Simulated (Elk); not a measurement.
## Band structure of TiCl2

```
Ti Cl
1.0
     3.52737    0.00000    0.00000
    -1.76368    3.05479    0.00000
     0.00000    0.00000    6.82378
Ti Cl
1 2
Cartesian
  0.0000 0.0000 0.0000
  1.7637 1.0183 5.3261
  0.0000 2.0365 1.4977
```

Atom numbers follow the list: Ti1, Cl2, Cl3.

Structure from Materials Project entry mp-28116 (possibly hypothetical), not relaxed further.

Runs of this kind can end on a higher state of the open shell or of the magnetic order, so this needn't be the ground state of the method.

The calculation used DFT, PBE, all-electron APW+lo, Dirac cores, scalar-relativistic bands in Elk 11.2.3 with local patches.

The runs use a Γ-centred 11×11×5 k mesh, Fermi–Dirac smearing of 0.0816 eV, R·Kmax = 8 on the mean sphere radius, lmax = 10, spin-polarised from start moments Ti1 up, ending with a cell moment of 1.84 μB; Elk's stock basis has no local orbital for empty d or f shells, so empty levels can lie too high; no run of a second program bears this one out, and levels, gaps and moments can depend on Elk's basis and start.

Points in fractions of the reciprocal vectors of this cell: Γ (0, 0, 0), M (0.5, 0, 0), K (0.333, 0.333, 0), A (0, 0, 0.5), L (0.5, 0, 0.5), H (0.333, 0.333, 0.5). The path joins them by straight lines in the order Γ–M–K–Γ–A–L–H–A–L; legs that retrace an earlier one aren't tabulated. Energies are in eV from the Fermi level.

List the spin-up levels at Γ between -20 and 10 eV.

-17.96, -17.37, -7.36, -5.37 (×2), -4.84, -4.28 (×2), -0.69 (×2), -0.59, 1.19 (×2), 1.96, 3.72, 6.62, 8.11 (×2), 9.34.

List the spin-down levels at K between -20 and 10 eV.

-17.11 (×2), -6.56, -6.45 (×2), -5.71, -5.52 (×2), 1.43 (×2), 1.44, 2.21 (×2), 5.59, 6.90 (×2), 7.73, 7.79 (×2), 8.74.

List the spin-down levels at A between -20 and 10 eV.

-17.85, -17.37, -6.79, -5.30, -5.19 (×2), -4.26 (×2), 0.89 (×2), 0.93, 1.84 (×2), 3.60, 3.90, 5.32, 8.51 (×2), 9.51.

What is the band gap?

none: bands cross the Fermi level, a metal.

Time and hardware: the Elk run behind this (3 atoms in its input) needed 15 min on one thread (processor not recorded). The command was `OMP_NUM_THREADS=1 elk`.
